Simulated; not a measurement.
## Ag2H12SN4O4: field gradients at two levels of theory

Cell: a Materials Project structure (computed, not necessarily an observed phase), atoms as given.

Space group P-42_1c (No. 114); a = 8.5828, c = 6.4505 Å.

| site | Wyckoff | site symmetry | x | y | z |
| --- | --- | --- | --- | --- | --- |
| Ag | 4d | 2.. | 0.5000 | 0.0000 | 0.9851 |
| H5 | 8e | 1 | 0.5848 | 0.7021 | 0.8802 |
| H13 | 8e | 1 | 0.7186 | 0.7876 | 0.0292 |
| H21 | 8e | 1 | 0.5557 | 0.7166 | 0.1365 |
| S | 2a | -4.. | 0.5000 | 0.5000 | 0.5000 |
| N | 8e | 1 | 0.6005 | 0.7723 | 0.0080 |
| O | 8e | 1 | 0.6272 | 0.5651 | 0.6334 |

One atom of each set is listed.

First run. Computed with an electronic-structure code: DFT, PBE, plane waves and PAW, scalar-relativistic, 420 eV cutoff, Γ-centred 3×3×4 k-points, Fermi–Dirac smearing 0.02 eV.

| site | V_zz (10²¹ V/m²) | η |
| --- | --- | --- |
| Ag | -21.0 | 0.10 |
| H5 | 3.07 | 0.08 |
| H13 | 3.10 | 0.08 |
| H21 | 2.98 | 0.08 |
| S | -0.13 | 0.00 |
| N | -3.64 | 0.09 |
| O | 13.38 | 0.03 |

Second run. The same atoms and settings, except that the functional is r2SCAN and the cutoff is 500 eV.

Q: Given the first result, estimate the second.

A: 

```json
{"site": "Ag", "V_zz": "-24.7", "η": "0.09", "change of V_zz": "-3.66"}
{"site": "H5", "V_zz": "3.01", "η": "0.08", "change of V_zz": "-0.06"}
{"site": "H13", "V_zz": "3.04", "η": "0.09", "change of V_zz": "-0.06"}
{"site": "H21", "V_zz": "2.92", "η": "0.09", "change of V_zz": "-0.06"}
{"site": "S", "V_zz": "-0.098", "η": "0.00", "change of V_zz": "+0.03"}
{"site": "N", "V_zz": "-3.98", "η": "0.08", "change of V_zz": "-0.34"}
{"site": "O", "V_zz": "13.86", "η": "0.02", "change of V_zz": "+0.48"}
```

The largest change of V_zz is on Ag, from -21.0 to -24.7. In per cent, |V_zz| changes by +17 on Ag, -2 on H, +9 on N, +4 on O (all sites that start above 0.5).

Without spin–orbit coupling (the program notes it for Ag) the gradients can shift by some per cent, and by up to a factor of two, as the program warns. The lattice is static: at room temperature NH₃ may turn and average the couplings of its hydrogen.
For the second run: The largest force is 0.5 eV/Å, so the atoms aren't at the calculated equilibrium and relaxing them would move these values.

Timing: of two timed runs behind this (inputs of 46 atoms), the shorter needed 68 s of wall time and the longer 2 min, on one thread of Intel Xeon Platinum 8488C (Sapphire Rapids). Launch command: `dft run input.yaml --threads 1 --pin off --max-ram 2560MiB --backend cpu --events-out ev --progress --plain --runs-dir out`. The hosts were shared, and the program was a development build.
